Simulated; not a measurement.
## CaIrO3: band structure with r2SCAN

The system is CaIrO3.

```
Ir Ca O
1.0
     1.57330   -4.93450    0.00000
     1.57330    4.93450    0.00000
     0.00000    0.00000    7.30190
Ir Ca O
2 2 6
Direct
  0.00000 0.00000 0.00000
  0.00000 0.00000 0.50000
  0.75020 0.24980 0.25000
  0.24980 0.75020 0.75000
  0.62760 0.37240 0.55050
  0.37240 0.62760 0.05050
  0.37240 0.62760 0.44950
  0.62760 0.37240 0.94950
  0.07560 0.92440 0.25000
  0.92440 0.07560 0.75000
```

* Program: an electronic-structure code
* Task: band structure
* Functional: r2SCAN
* Potentials or basis: built-in PAW
* Cutoff: 500 eV (not typed: the program's choice for these potentials)
* k mesh: 7 × 7 × 3
* Occupations: fermi-dirac, width 0.05 eV
* Spin: no spin polarisation
* Path: [["G", "X", "S", "R", "A", "Z", "G", "Y", "X1", "A1", "T", "Y"], ["Z", "T"]]
* Points for each segment of the path: 10

```json
{"Pressure": "-1.6 GPa", "Largest force": "0.260 eV/Å", "Band gap on the k mesh": "none (metal or under the smearing width)"}
```

Forces on the atoms (eV/Å):
```
Ir   0.000  0.000  0.000
Ir   0.000  0.000  0.000
Ca   0.000 -0.068  0.000
Ca   0.000  0.068  0.000
O    0.000  0.243 -0.092
O    0.000 -0.243 -0.092
O    0.000 -0.243  0.092
O    0.000  0.243  0.092
O    0.000  0.108  0.000
O    0.000 -0.108  0.000
```

Stress tensor (GPa, compression positive):
```
 1.11  0.00  0.00
 0.00 -3.33  0.00
 0.00  0.00 -2.46
```

Levels at the corners of the path, in eV from the Fermi level:
```
point  band 41  band 42  band 43  band 44  band 45  band 46  band 47  band 48  band 49  band 50
    Γ    -2.09    -1.75    -1.47    -0.14    -0.09     0.34     2.95     3.40     3.71     4.09
    X    -2.09    -1.36    -1.21    -1.21    -0.09     0.54     2.67     2.78     3.03     5.12
    S    -2.22    -1.40    -1.26    -1.26    -0.03     0.52     2.80     2.87     3.11     5.10
    R    -1.37    -1.37    -0.93    -0.93     0.06     0.06     2.87     2.87     3.93     3.93
    A    -1.30    -1.30    -0.90    -0.90     0.05     0.05     2.71     2.71     3.97     3.97
    Z    -1.54    -1.54    -0.56    -0.56     0.11     0.11     3.37     3.37     3.55     3.55
    Γ    -2.09    -1.75    -1.47    -0.14    -0.09     0.34     2.95     3.40     3.71     4.09
    Y    -2.10    -1.88    -1.67    -0.03    -0.03     0.31     2.57     3.89     3.90     4.49
   X1    -2.09    -1.36    -1.21    -1.21    -0.09     0.54     2.67     2.78     3.03     5.12
   A1    -1.30    -1.30    -0.90    -0.90     0.05     0.05     2.71     2.71     3.97     3.97
    T    -1.75    -1.75    -0.62    -0.62     0.09     0.09     3.59     3.59     3.89     3.89
    Y    -2.10    -1.88    -1.67    -0.03    -0.03     0.31     2.57     3.89     3.90     4.49
    Z    -1.54    -1.54    -0.56    -0.56     0.11     0.11     3.37     3.37     3.55     3.55
    T    -1.75    -1.75    -0.62    -0.62     0.09     0.09     3.59     3.59     3.89     3.89
```

Run time: 34 s on 4 threads of Arm Neoverse V1 (shared host), peak memory 1.2 GiB.

The gap isn't set beside the measured one, since this odd mesh misses points on the zone boundary.

Caveat: spin-orbit coupling is left out, which moves the levels of the heavy elements; the PAW data sets come from PBE, with cores solved anew for the run's functional, which leaves a small shift of forces and pressure.
